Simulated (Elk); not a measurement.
# InP (F-43m) in Elk: further runs, part 2 of 2

Elk 11.2.3 (patched build).

## Step 3: Equation of state, LDA, 24.16 Å³/atom (volume scaled by 0.96)

The input, elk.in:

```
tasks
  0

xctype
  3

rgkmax
  10.0

gmaxvr
  20.0

lmaxapw
  10

lmaxo
  8

nrmtscf
  1.5

nxlo
  2

lorbcnd
  .true.

nempty
  8

epspot
  1e-06

epsengy
  1e-05

maxscl
  120

stype
  3

swidth
  0.001837466

tforce
  .true.

sppath
  './'

avec
  0.00000000000 5.46299752510 5.46299752510
  5.46299752510 0.00000000000 5.46299752510
  5.46299752510 5.46299752510 0.00000000000

atoms
  2
  'In.in'
  1
  0.0000000000 0.0000000000 0.0000000000   0.000 0.000 0.000
  'P.in'
  1
  0.7500000000 0.7500000000 0.7500000000   0.000 0.000 0.000

ngridk
  8 8 8
```

The input, In.in:

```
 'In'                                       : spsymb
 'indium'                                   : spname
  -49.0000                                  : spzn
   209300.4102                              : spmass
  0.285714E-06    2.4300    54.7600    600    : rminsp, rmt, rmaxsp, nrmt
  16                                        : nstsp
   1   0   1   2.00000  T                   : nsp, lsp, ksp, occsp, spcore
   2   0   1   2.00000  T
   2   1   1   2.00000  T
   2   1   2   4.00000  T
   3   0   1   2.00000  T
   3   1   1   2.00000  T
   3   1   2   4.00000  T
   3   2   2   4.00000  T
   3   2   3   6.00000  T
   4   0   1   2.00000  T
   4   1   1   2.00000  F
   4   1   2   4.00000  F
   4   2   2   4.00000  F
   4   2   3   6.00000  F
   5   0   1   2.00000  F
   5   1   1   1.00000  F
   1                                        : apword
    0.1500   0  F                           : apwe0, apwdm, apwve
   0                                        : nlx
   5                                        : nlorb
   0   2                                    : lorbl, lorbord
    0.1500   0  F                           : lorbe0, lorbdm, lorbve
    0.1500   1  F
   1   2                                    : lorbl, lorbord
    0.1500   0  F                           : lorbe0, lorbdm, lorbve
    0.1500   1  F
   2   2                                    : lorbl, lorbord
    0.1500   0  F                           : lorbe0, lorbdm, lorbve
    0.1500   1  F
   1   2                                    : lorbl, lorbord
    0.1500   0  F                           : lorbe0, lorbdm, lorbve
   -2.7840   0  T
   2   2                                    : lorbl, lorbord
    0.1500   0  F                           : lorbe0, lorbdm, lorbve
   -0.6687   0  T
```

The input, P.in:

```
 'P'                                        : spsymb
 'phosphorus'                               : spname
  -15.0000                                  : spzn
   56461.71230                              : spmass
  0.516398E-06    2.0600    39.7177    400    : rminsp, rmt, rmaxsp, nrmt
   7                                        : nstsp
   1   0   1   2.00000  T                   : nsp, lsp, ksp, occsp, spcore
   2   0   1   2.00000  T
   2   1   1   2.00000  T
   2   1   2   4.00000  T
   3   0   1   2.00000  F
   3   1   1   1.00000  F
   3   1   2   2.00000  F
   1                                        : apword
    0.1500   0  F                           : apwe0, apwdm, apwve
   0                                        : nlx
  4    : nlorb
   0   2                                    : lorbl, lorbord
    0.1500   0  F                           : lorbe0, lorbdm, lorbve
    0.1500   1  F
   1   2                                    : lorbl, lorbord
    0.1500   0  F                           : lorbe0, lorbdm, lorbve
    0.1500   1  F
   0   2                                    : lorbl, lorbord
    0.1500   0  F                           : lorbe0, lorbdm, lorbve
   -0.5151   0  T
   2   2
    0.3000   0  F
    0.3000   1  F
```

Potentials or basis: APW+lo converged.

On the command line:

```sh
$ OMP_NUM_THREADS=2 elk
```

It took 2.4 min on 2 threads of Arm Neoverse V1, shared host; peak memory 0.23 GiB.

The run converged. Its results:

* Free energy: -169230.8686 eV
* Band gap on the k mesh: 0.70 eV, direct

Caveat: spin-orbit coupling is left out, which moves the levels of the heavy elements; some core charge leaks from the spheres.

## Step 4: Equation of state, LDA, 24.66 Å³/atom (volume scaled by 0.98)

elk.in, as its differences from that of step 3:

```diff
@@ -52,5 +52,5 @@
 avec
-  0.00000000000 5.46299752510 5.46299752510
-  5.46299752510 0.00000000000 5.46299752510
-  5.46299752510 5.46299752510 0.00000000000
+  0.00000000000 5.50067456067 5.50067456067
+  5.50067456067 0.00000000000 5.50067456067
+  5.50067456067 5.50067456067 0.00000000000
```

In.in is that of step 3.

P.in is that of step 3.

On the command line:

```sh
$ OMP_NUM_THREADS=2 elk
```

Run time: 2.5 min. Hardware: 2 threads of Arm Neoverse V1, shared host; peak memory 0.23 GiB.

Results (log left out):

- Free energy: -169230.8748 eV
- Band gap on the k mesh: 0.59 eV, direct

Caveat: spin-orbit coupling is left out, which moves the levels of the heavy elements; some core charge leaks from the spheres.

## Step 5: Equation of state, LDA, 25.17 Å³/atom

elk.in, as its differences from that of step 4:

```diff
@@ -52,5 +52,5 @@
 avec
-  0.00000000000 5.50067456067 5.50067456067
-  5.50067456067 0.00000000000 5.50067456067
-  5.50067456067 5.50067456067 0.00000000000
+  0.00000000000 5.53784240822 5.53784240822
+  5.53784240822 0.00000000000 5.53784240822
+  5.53784240822 5.53784240822 0.00000000000
```

In.in is that of step 4.

P.in is that of step 4.

On the command line:

```sh
$ OMP_NUM_THREADS=2 elk
```

Wall time 2.6 min (2 threads of Arm Neoverse V1, shared host); peak memory 0.23 GiB.

The run converged. Its results:

```
Free energy            : -169230.8716 eV
Band gap on the k mesh : 0.48 eV, direct
```

Caveat: spin-orbit coupling is left out, which moves the levels of the heavy elements; some core charge leaks from the spheres.

## Step 6: Equation of state, LDA, 25.67 Å³/atom (volume scaled by 1.02)

elk.in, as its differences from that of step 5:

```diff
@@ -52,5 +52,5 @@
 avec
-  0.00000000000 5.53784240822 5.53784240822
-  5.53784240822 0.00000000000 5.53784240822
-  5.53784240822 5.53784240822 0.00000000000
+  0.00000000000 5.57451793014 5.57451793014
+  5.57451793014 0.00000000000 5.57451793014
+  5.57451793014 5.57451793014 0.00000000000
```

In.in is that of step 5.

P.in is that of step 5.

Potentials or basis: APW+lo converged.

On the command line:

```sh
$ OMP_NUM_THREADS=2 elk
```

Wall time 2.7 min (2 threads of Arm Neoverse V1, shared host); peak memory 0.24 GiB.

The run converged. Its results:

```
Free energy            : -169230.8602 eV
Band gap on the k mesh : 0.37 eV, direct
```

Caveat: spin-orbit coupling is left out, which moves the levels of the heavy elements; some core charge leaks from the spheres.

## Step 7: Equation of state, LDA, 26.17 Å³/atom (volume scaled by 1.04)

elk.in, as its differences from that of step 6:

```diff
@@ -52,5 +52,5 @@
 avec
-  0.00000000000 5.57451793014 5.57451793014
-  5.57451793014 0.00000000000 5.57451793014
-  5.57451793014 5.57451793014 0.00000000000
+  0.00000000000 5.61071711277 5.61071711277
+  5.61071711277 0.00000000000 5.61071711277
+  5.61071711277 5.61071711277 0.00000000000
```

In.in is that of step 6.

P.in is that of step 6.

On the command line:

```sh
$ OMP_NUM_THREADS=2 elk
```

Run time: 2.8 min. Hardware: 2 threads of Arm Neoverse V1, shared host; peak memory 0.24 GiB.

The run converged. Its results:

```yaml
Free_energy: -169230.8415 eV
Band_gap_on_the_k_mesh: 0.27 eV, direct
```

Caveat: spin-orbit coupling is left out, which moves the levels of the heavy elements; some core charge leaks from the spheres.

## Step 8: Equation of state, LDA, 26.68 Å³/atom (volume scaled by 1.06)

elk.in, as its differences from that of step 7:

```diff
@@ -52,5 +52,5 @@
 avec
-  0.00000000000 5.61071711277 5.61071711277
-  5.61071711277 0.00000000000 5.61071711277
-  5.61071711277 5.61071711277 0.00000000000
+  0.00000000000 5.64645512795 5.64645512795
+  5.64645512795 0.00000000000 5.64645512795
+  5.64645512795 5.64645512795 0.00000000000
```

In.in is that of step 7.

P.in is that of step 7.

On the command line:

```sh
$ OMP_NUM_THREADS=2 elk
```

Wall time 2.9 min (2 threads of Arm Neoverse V1, shared host); peak memory 0.25 GiB.

Results (log left out):

```
Free energy            : -169230.8162 eV
Band gap on the k mesh : 0.16 eV, direct
```

Caveat: spin-orbit coupling is left out, which moves the levels of the heavy elements; some core charge leaks from the spheres.

## Step 9: Equation of state, LDA

Potentials or basis: APW+lo converged.

This step only gathers the single runs of the series.

What came out:

```
Equilibrium volume                      : 24.73 Å³/atom
Bulk modulus                            : 71 GPa
Pressure derivative of the bulk modulus : 4.7
```

Energy against volume, from the lowest point:
| volume (Å³/atom) | energy (meV/atom) |
| --- | --- |
| 23.657 | 11.33 |
| 24.160 | 3.08 |
| 24.663 | 0.00 |
| 25.167 | 1.57 |
| 25.670 | 7.27 |
| 26.173 | 16.65 |
| 26.677 | 29.27 |

LDA usually gives volumes a few per cent too small.

## Step 10: How close it comes

Step 9. A measured bulk modulus of InP is 71 GPa (a printed reference work, data compilation); the calculated 71 GPa misses it by +0.3 %. The fit is for a static lattice scaled at fixed shape and fixed fractional positions.
